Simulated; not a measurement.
ZrB: single point with PBEsol

ZrB:

```xyz
2
Lattice="0.0000 2.3250 2.3250 2.3250 0.0000 2.3250 2.3250 2.3250 0.0000" Properties=species:S:1:pos:R:3 pbc="T T T"
Zr    0.0327    0.0060    0.0193
B     2.3402    2.3660    2.3105
```

The cell isn't the ideal one: atoms moved at random, drawn with an rms of 0.05 Å.

```
Program             : unnamed code
Task                : single point
Functional          : PBEsol
Potentials or basis : all-electron LAPW, scalar-relativistic
Cutoff              : 251 eV (chosen from the basis error)
Basis error allowed : 0.001 eV/atom
k mesh              : 10 × 10 × 10
Occupations         : fermi-dirac, width 0.05 eV
Spin                : no spin polarisation
```

| Item | Value |
| --- | --- |
| Pressure | 29.4 GPa |
| Largest force | 0.503 eV/Å |
| Band gap on the k mesh | none (metal or under the smearing width) |
| Loewdin charges | Zr +0.56; B -0.54 e |

Forces on the atoms (eV/Å):
```
Zr  -0.170  0.341 -0.329
B    0.170 -0.341  0.329
```

Stress tensor (GPa, compression positive):
```
29.21  0.07 -0.07
 0.07 29.46  0.13
-0.07  0.13 29.44
```

Levels at points of the mesh, in eV from the Fermi level:
| k point | band 14 | band 15 | band 16 | band 17 | band 18 | band 19 | band 20 | band 21 | band 22 |
| --- | --- | --- | --- | --- | --- | --- | --- | --- | --- |
| (0.00, 0.00, 0.00) | -24.42 | -8.31 | 1.84 | 1.86 | 1.89 | 3.43 | 3.54 | 3.91 | 4.05 |
| (0.00, 0.00, -0.50) | -24.52 | -4.22 | -3.54 | -1.41 | -1.40 | 5.76 | 5.77 | 7.37 | 8.23 |
| (0.00, -0.50, 0.00) | -24.52 | -4.23 | -3.53 | -1.42 | -1.41 | 5.77 | 5.77 | 7.37 | 8.25 |
| (0.00, -0.50, -0.50) | -24.76 | -6.46 | -1.18 | -0.28 | 2.55 | 2.60 | 5.51 | 6.94 | 6.94 |
| (-0.50, 0.00, 0.00) | -24.52 | -4.21 | -3.54 | -1.41 | -1.40 | 5.76 | 5.77 | 7.37 | 8.21 |
| (-0.50, 0.00, -0.50) | -24.76 | -6.46 | -1.17 | -0.28 | 2.56 | 2.59 | 5.50 | 6.94 | 6.94 |
| (-0.50, -0.50, 0.00) | -24.76 | -6.46 | -1.17 | -0.28 | 2.56 | 2.59 | 5.51 | 6.94 | 6.94 |
| (-0.50, -0.50, -0.50) | -24.52 | -4.21 | -3.54 | -1.41 | -1.40 | 5.76 | 5.77 | 7.37 | 8.21 |

Wall time 96 s on 1 thread of Arm Neoverse V2 (shared host), peak memory 0.77 GiB.
